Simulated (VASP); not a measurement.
CaHCl:

```
Ca Cl H
1.0
     3.85100    0.00000    0.00000
     0.00000    3.85100    0.00000
     0.00000    0.00000    6.86100
Ca Cl H
2 2 2
Direct
  0.50000 0.00000 0.85400
  0.00000 0.50000 0.14600
  0.50000 0.00000 0.30500
  0.00000 0.50000 0.69500
  0.50000 0.50000 0.00000
  0.00000 0.00000 0.00000
```

* Program: VASP 6.6.1
* Task: relaxation of cell and atoms
* Functional: r2SCAN
* Potentials or basis: VASP PAW PBE potentials, release 64 (Ca_sv, Cl, H)
* Cutoff: 600 eV
* k mesh: 6 × 6 × 4
* Occupations: gaussian, width 0.02 eV
* Spin: no spin polarisation

At the start: pressure 3.5 GPa; volume 16.96 Å³/atom.

Q: Where does the relaxation end?

A: Over 24 steps the energy falls by 95.0 meV/atom and the volume is 16.74 Å³/atom (-1.3 %); space group P4/nmm (No. 129, to 0.05 Å).

Step by step:
```tsv
step	energy change (eV)	largest force (eV/Å)	pressure (GPa)	volume (Å³)
1	0.0000	1.2501	3.53	101.75
2	-0.2222	0.7723	0.22	107.35
3	-0.2853	0.3916	-2.10	112.52
4	-0.4049	0.3022	-1.57	110.32
5	-0.4944	0.3763	-0.47	107.02
6	-0.4957	0.3917	-0.25	106.47
7	-0.5229	0.2352	0.07	105.37
8	-0.5309	0.0814	0.39	104.34
9	-0.5346	0.0826	-0.25	105.35
10	-0.5346	0.0837	-0.32	105.45
11	-0.5388	0.0634	-0.32	105.03
12	-0.5502	0.0544	-0.29	103.74
13	-0.5664	0.0896	-0.01	101.08
14	-0.4284	0.6428	2.77	95.35
15	-0.5662	0.1079	0.11	100.89
16	-0.5547	0.1800	0.89	98.18
17	-0.5672	0.1113	0.21	100.40
18	-0.5674	0.1076	0.34	99.86
19	-0.5685	0.0583	0.05	100.07
20	-0.5687	0.0591	0.12	100.02
21	-0.5697	0.0293	0.05	100.27
22	-0.5699	0.0270	-0.10	100.67
23	-0.5700	0.0104	-0.05	100.54
24	-0.5701	0.0096	0.01	100.42
```

Final structure:
```cif
data_structure
_symmetry_space_group_name_H-M 'P 1'
_symmetry_Int_Tables_number 1
_cell_length_a 3.8178
_cell_length_b 3.8178
_cell_length_c 6.8900
_cell_angle_alpha 90.000
_cell_angle_beta 90.000
_cell_angle_gamma 90.000
_cell_volume 100.42
loop_
_atom_site_label
_atom_site_type_symbol
_atom_site_fract_x
_atom_site_fract_y
_atom_site_fract_z
_atom_site_occupancy
Ca1 Ca 0.50000 0.00000 0.80791 1
Ca2 Ca 0.00000 0.50000 0.19209 1
Cl1 Cl 0.50000 0.00000 0.34756 1
Cl2 Cl 0.00000 0.50000 0.65244 1
H1 H 0.50000 0.50000 0.00000 1
H2 H 0.00000 0.00000 0.00000 1
```

Caveat: the PAW data sets were made with another functional, which shifts forces and pressure a little.

The r2SCAN cell relaxation behind this (6 atoms in its input) needed 18 min of wall time on 2 MPI ranks of Intel Xeon 6975P-C (Granite Rapids). The command was `mpirun -np 2 vasp_std > vasp.out`. The host was shared with other jobs, which can slow a run.
